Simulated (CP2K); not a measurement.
MgO2:

```
CELL_PARAMETERS angstrom
4.82861 0.00000 0.00000
0.00000 4.82861 0.00000
0.00000 0.00000 4.82861
ATOMIC_POSITIONS crystal
Mg 0.00000 0.00000 0.00000
Mg 0.50000 0.00000 0.50000
Mg 0.50000 0.50000 0.00000
Mg 0.00000 0.50000 0.50000
O 0.58942 0.91058 0.08942
O 0.91058 0.08942 0.58942
O 0.08942 0.58942 0.91058
O 0.41058 0.41058 0.41058
O 0.58942 0.58942 0.58942
O 0.91058 0.41058 0.08942
O 0.08942 0.91058 0.41058
O 0.41058 0.08942 0.91058
```

The cell is a database's computed one.

```yaml
Program: CP2K 2026.2
Task: relaxation of cell and atoms
Functional: RPBE
Potentials_or_basis: POTENTIAL_UZH Mg GTH-PBE-q10, O GTH-PBE-q6; TZVP-MOLOPT-PBE-GTH basis
Density_cutoff: 19048 eV
k_mesh: 6 × 6 × 6
Occupations: fermi-dirac, width 0.05 eV
Spin: no spin polarisation
```

At the start: pressure 13.0 GPa; volume 9.38 Å³/atom.

Where does the relaxation end?

Over 8 steps the energy falls by 34.1 meV/atom and the volume is 10.31 Å³/atom (+9.9 %); space group Pa-3 (No. 205, to 0.05 Å).

The path:
```
step  energy change (eV)  largest force (eV/Å)  volume (Å³)
   1              0.0000                0.1535       112.58
   2             -0.1030                0.0034       113.95
   3             -0.3767                0.3983       121.26
   4             -0.3986                0.3030       122.89
   5             -0.4081                0.1093       123.81
   6             -0.4092                0.0655       123.79
   7             -0.4093                0.0001       123.69
   8             -0.4094                0.0001       123.69
```

Final structure:
```cif
data_structure
_symmetry_space_group_name_H-M 'P 1'
_symmetry_Int_Tables_number 1
_cell_length_a 4.9824
_cell_length_b 4.9824
_cell_length_c 4.9824
_cell_angle_alpha 90.000
_cell_angle_beta 90.000
_cell_angle_gamma 90.000
_cell_volume 123.69
loop_
_atom_site_label
_atom_site_type_symbol
_atom_site_fract_x
_atom_site_fract_y
_atom_site_fract_z
_atom_site_occupancy
Mg1 Mg 0.00000 0.00000 0.00000 1
Mg2 Mg 0.50000 0.00000 0.50000 1
Mg3 Mg 0.50000 0.50000 0.00000 1
Mg4 Mg 0.00000 0.50000 0.50000 1
O1 O 0.58819 0.91181 0.08819 1
O2 O 0.91181 0.08819 0.58819 1
O3 O 0.08819 0.58819 0.91181 1
O4 O 0.41181 0.41181 0.41181 1
O5 O 0.58819 0.58819 0.58819 1
O6 O 0.91181 0.41181 0.08819 1
O7 O 0.08819 0.91181 0.41181 1
O8 O 0.41181 0.08819 0.91181 1
```

Caveat: the potentials were made for another functional, which shifts forces and pressure; the basis of atomic orbitals isn't converged, which shifts pressures, moduli and gaps.

The RPBE cell relaxation behind this (12 atoms in its input) took 9.4 min of wall time on one thread of Intel Xeon 6975P-C (Granite Rapids). The command was `OMP_NUM_THREADS=1 cp2k.psmp -i mgo2_vcrelax.inp -o mgo2_vcrelax.out`. The host was shared with other jobs.
